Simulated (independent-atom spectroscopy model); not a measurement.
Photoelectron survey of CeGe₂Ir₂

Material: CeGe₂Ir₂, density 12.261 g/cm³ (from a cell in the Crystallography Open Database). Peak areas are calculated for a homogeneous solid (computed cross sections, dipole angular factors, TPP-2M paths, tabulated binding energies of the elements, no chemical shifts). The TPP-2M gap parameter is set to 0, which shortens the paths if the solid is an insulator. Listed are full shells bound by more than 14 eV, with kinetic energy above 150 eV and area above 1 % of the strongest (a doublet is listed only if both partners pass the cuts on binding and kinetic energy, and then whole if its stronger partner passes 1 %); Auger lines and the 2s levels of N, O and F are left out, and shallow levels are bands in real solids.

Conditions: photon energy 1486.7 eV, 60° between source and analyser.

```
binding energy (eV)  assignment  relative intensity
               17.0    Ce 5p3/2                 2.6
               19.8    Ce 5p1/2                 1.3
               29.2    Ge 3d5/2                 8.8
               29.8    Ge 3d3/2                 6.1
               37.8       Ce 5s                 1.4
               48.0    Ir 5p3/2                10.7
               60.8    Ir 4f7/2                80.0
               63.0    Ir 5p1/2                 4.6
               63.8    Ir 4f5/2                62.8
               95.2       Ir 5s                 4.7
              109.0       Ce 4d                36.1
              120.8    Ge 3p3/2                24.8
              124.9    Ge 3p1/2                12.9
              180.1       Ge 3s                12.7
              206.5    Ce 4p3/2                15.1
              223.2    Ce 4p1/2                 7.2
              291.0       Ce 4s                 6.0
              296.3    Ir 4d5/2               100.0
              311.9    Ir 4d3/2                67.8
              495.8    Ir 4p3/2                46.0
              577.8    Ir 4p1/2                16.4
              691.1       Ir 4s                13.6
              883.8    Ce 3d5/2                82.9
              902.4    Ce 3d3/2                56.0
             1187.0    Ce 3p3/2                23.0
             1217.0    Ge 2p3/2                81.6
             1248.1    Ge 2p1/2                39.3
             1274.0    Ce 3p1/2                 8.5
```
